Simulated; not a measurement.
ZnNi3N: convergence with ecutrho ratio

ZnNi3N:

```
Zn Ni N
1.0
     3.72701    0.00000    0.00000
     0.00000    3.72701    0.00000
     0.00000    0.00000    3.72701
Zn Ni N
1 3 1
Direct
  0.00000 0.00000 0.00000
  0.50000 0.00000 0.50000
  0.50000 0.50000 0.00000
  0.00000 0.50000 0.50000
  0.50000 0.50000 0.50000
```

The cell comes from a database or a generator and needn't be the stable form of this composition.

- Program: an electronic-structure code
- Task: convergence study
- Functional: PBEsol
- Potentials or basis: built-in PAW
- Cutoff: 420 eV
- Density cutoff: 1680 eV
- k mesh: 6 × 6 × 6
- Occupations: fermi-dirac, width 0.1 eV
- Spin: collinear spin, ferromagnetic start
- Starting moments: [0.0, 1.0, 1.0, 1.0, 0.0] μB

These are the settings of the first run; the series varies ecutrho ratio, with any setting tied to it.

Hardware: 2 threads of Arm Neoverse V2, with other jobs on the host.

```csv
ecutrho ratio,"energy less the tightest run, at zero smearing (meV/atom)",SCF cycles,CPU time (s),peak memory (GiB)
4,0.00,12,9.5,0.42
5,0.00,12,9.5,0.43
6,0.00,12,9.6,0.44
8,0.00,12,9.9,0.46
10,0.00,12,10,0.48
12,0.00,12,10,0.52
```

Against the tightest run, the energy stays within 1 meV/atom from 4 on. The tightest run that finished is the yardstick and may itself not be fully converged.

Caveat, for the tightest run too: the starting moments weren't kept.
